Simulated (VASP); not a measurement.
A calculation with VASP 6.6.1 of BPO4 (native input, structure from a POSCAR):

Contents of INCAR:

```
SYSTEM = BPO4
  PREC = Accurate
  ENCUT = 500
  EDIFF = 1E-7
  ISMEAR = 0
  SIGMA = 0.05
  LREAL = .FALSE.
  LASPH = .TRUE.
  NELM = 100
  ALGO = Normal
  ISIF = 2
  LWAVE = .FALSE.
  LCHARG = .FALSE.
  GGA = PE
```

KPOINTS

```
regular mesh
0
G
  9 9 9
  0 0 0
```

POSCAR

```
BPO4
4.5172
   -0.479500575578      0.479500575578      0.734968564598
    0.479500575578     -0.479500575578      0.734968564598
    0.479500575578      0.479500575578     -0.734968564598
P O B
1 4 1
Direct
    0.0000000000      0.0000000000      0.0000000000
    0.0070000000      0.6090000000      0.8780000000
    0.8710000000      0.9930000000      0.6020000000
    0.7310000000      0.1290000000      0.1220000000
    0.3910000000      0.2690000000      0.3980000000
    0.7500000000      0.2500000000      0.5000000000
```

Potentials or basis: VASP PAW PBE potentials, release 64 (P, O, B).

Command:

```bash
$ cat potpaw_PBE.64/P/POTCAR potpaw_PBE.64/O/POTCAR potpaw_PBE.64/B/POTCAR > POTCAR
$ mpirun -np 1 vasp_std > vasp.out
```

Task: Write the same calculation in another form: ASE script, structure typed inline.

Result: As run:

The input run.py:

```python
from ase import Atoms
from ase.calculators.vasp import Vasp
from ase.dft.bandgap import bandgap

atoms = Atoms(
    ['P', 'O', 'O', 'O', 'O', 'B'],
    cell=[[-2.166, 2.166, 3.32], [2.166, -2.166, 3.32], [2.166, 2.166, -3.32]],
    scaled_positions=[[0.0, 0.0, 0.0], [0.007, 0.609, 0.878], [0.871, 0.993, 0.602], [0.731, 0.129, 0.122], [0.391, 0.269, 0.398], [0.75, 0.25, 0.5]],
    pbc=True,
)
calc = Vasp(
    directory='calc',
    xc='pbe',
    pp='PBE',
    setups='minimal',
    prec='Accurate',
    encut=500,
    ediff=1e-06,
    ismear=0,
    sigma=0.05,
    lreal=False,
    lasph=True,
    nelm=80,
    algo='Normal',
    isif=2,
    lwave=False,
    lcharg=False,
    kpts=[9, 9, 9],
    gamma=True,
    nbands=25,
)
atoms.calc = calc

print('energy (eV):', atoms.get_potential_energy())
print('free energy (eV):', atoms.get_potential_energy(force_consistent=True))
print('forces (eV/A):')
print(atoms.get_forces())
print('stress (eV/A^3, Voigt):', atoms.get_stress())
print('Fermi level (eV):', calc.get_fermi_level())
gap, top, bottom = bandgap(calc)
print('band gap (eV):', gap, 'from (spin, k, band)', top, 'to', bottom)
```

Potentials or basis: VASP PAW PBE potentials, release 64 (P, O, B).

Run with:

```bash
$ python run.py
```

Both were run:

|  | native input, structure from a POSCAR | ASE script, structure typed inline |
| --- | --- | --- |
| Pressure | 7.6 GPa | 7.6 GPa |
| Largest force | 1.424 eV/Å | 1.425 eV/Å |
| Band gap on the k mesh | 7.48 eV, indirect (least direct gap 7.68 eV) | 7.48 eV, indirect (least direct gap 7.68 eV) |

Keys that steer only the numerical path or the files written may differ.

Caveat: an odd mesh through Γ misses points on the zone boundary, where band edges often lie; forces of over 1 eV/Å show positions far from the minimum, so gaps and moduli don't describe the material at rest.

Two timed runs behind this (PBE single point; inputs of 6 atoms) took 1.7 min of wall time each, on one MPI rank of Intel Xeon 6975P-C (Granite Rapids). The hosts were shared with other jobs, which can slow a run.
